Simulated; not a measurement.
# BaTi2Bi2O under changes of volume

One of the cells (24.577 Å³/atom); the others are scaled copies at fixed shape and fractional positions:

```
Bi Ba Ti O
1.0
     4.11531    0.00000    0.00000
     0.00000    4.11531    0.00000
     0.00000    0.00000    8.70728
Bi Ba Ti O
2 1 2 1
Direct
  0.00000 0.00000 0.75244
  0.00000 0.00000 0.24756
  0.50000 0.50000 0.50000
  0.50000 0.00000 0.00000
  0.00000 0.50000 0.00000
  0.50000 0.50000 0.00000
```

The cell comes from a database or a generator and needn't be the stable form of this composition.

```yaml
Program: an electronic-structure code
Functional: PBE
Potentials_or_basis: built-in PAW
Cutoff: "420 eV (not typed: the program's choice for these potentials)"
k_mesh: 7 × 7 × 3
Occupations: fermi-dirac, width 0.05 eV
Spin: no spin polarisation
```

| volume (Å³/atom) | energy over the lowest point (meV/atom) | pressure (GPa) | largest force (eV/Å) |
| --- | --- | --- | --- |
| 23.103 | 15.66 | 4.4 | 0.320 |
| 23.594 | 5.25 | 2.5 | 0.195 |
| 24.086 | ? | ? | ? |
| 24.577 | 0.00 | -0.6 | 0.025 |
| 25.069 | 4.11 | -2.0 | 0.123 |
| 25.561 | 12.12 | -3.2 | 0.213 |
| 26.052 | 23.58 | -4.2 | 0.296 |

Q: What does the run at 24.086 Å³/atom give?

A: Energy over the lowest point 0.21 meV/atom; pressure 0.9 GPa; largest force 0.080 eV/Å.

Worked out: A Birch-Murnaghan fit of order 3 (a polynomial in V^(-2/3)) to the other rows has its minimum at 24.35 Å³/atom with B0 = V·E''(V) = 73 GPa and B' = 4.4 at fixed shape and positions, which overstates the stiffness. It gives 0.21 meV/atom at 24.086 Å³/atom, against the run's 0.21, and -dE/dV = 0.8 GPa, against 0.9.

Energies are extrapolated to zero smearing.

Cost: 7 timed runs behind this (PBE single point; inputs of 6 atoms) took 5.2 to 7.4 s of wall time each (median 5.7 s), on 2 threads of Intel Xeon at 2.7 GHz. Launch command: `dft run input.yaml --threads 2 --pin off --max-ram 5120MiB --backend cpu --events-out ev --progress --plain --runs-dir out`. The hosts were shared with other jobs. The program was a development build.
